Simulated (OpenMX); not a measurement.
Ti2O:

```
CELL_PARAMETERS angstrom
2.91940 0.00000 0.00000
-1.45970 2.52827 0.00000
0.00000 0.00000 4.71300
ATOMIC_POSITIONS crystal
Ti 0.33333 0.66667 0.72126
Ti 0.66667 0.33333 0.27874
O 0.00000 0.00000 0.00000
```

- Program: OpenMX 3.8.5
- Task: single point
- Functional: PBE
- Potentials or basis: OpenMX 2013 PBE set, Ti7.0-s3p2d2, O6.0-s2p2d1, grid cutoff 400 Ry
- k mesh: 11 × 11 × 7
- Occupations: fermi-dirac, width 0.05 eV
- Spin: no spin polarisation

On this cell: pressure 13.1 GPa; largest force 1.009 eV/Å; band gap on the k mesh none (metal or under the smearing width).

The same run follows on a disturbed copy (atoms moved at random, drawn with an rms of 0.05 Å):

```
CELL_PARAMETERS angstrom
2.91940 0.00000 0.00000
-1.45970 2.52827 0.00000
0.00000 0.00000 4.71300
ATOMIC_POSITIONS crystal
Ti 0.34209 0.66171 0.72915
Ti 0.67207 0.34325 0.28370
O 0.01266 0.01127 0.00122
```

Problem. What changes?

Solution. The energy (extrapolated to zero smearing) moves by -0.8 meV/atom; pressure 13.1 GPa; largest force 0.992 eV/Å; band gap on the k mesh none (metal or under the smearing width).

Forces in eV/Å, atoms in the order of the input:
```
Ti  -0.082  0.209  0.638
Ti   0.118  0.007 -0.985
O   -0.039 -0.227  0.343
```

Caveats: the basis of atomic orbitals isn't converged, which shifts pressures, moduli and gaps; semilocal functionals often make such compounds metallic where correlation or magnetic order opens a gap, which also shifts bond lengths; forces of over 1 eV/Å show positions far from the minimum, so gaps and moduli don't describe the material at rest (some runs).

Timing: of two timed runs behind this (PBE single point; inputs of 3 atoms), the shorter needed 2.4 min of wall time and the longer 2.5 min, on one thread of Arm Neoverse V2. Launch command: `openmx Ti2O.dat -nt 1 > Ti2O.std`. The hosts were shared with other jobs.
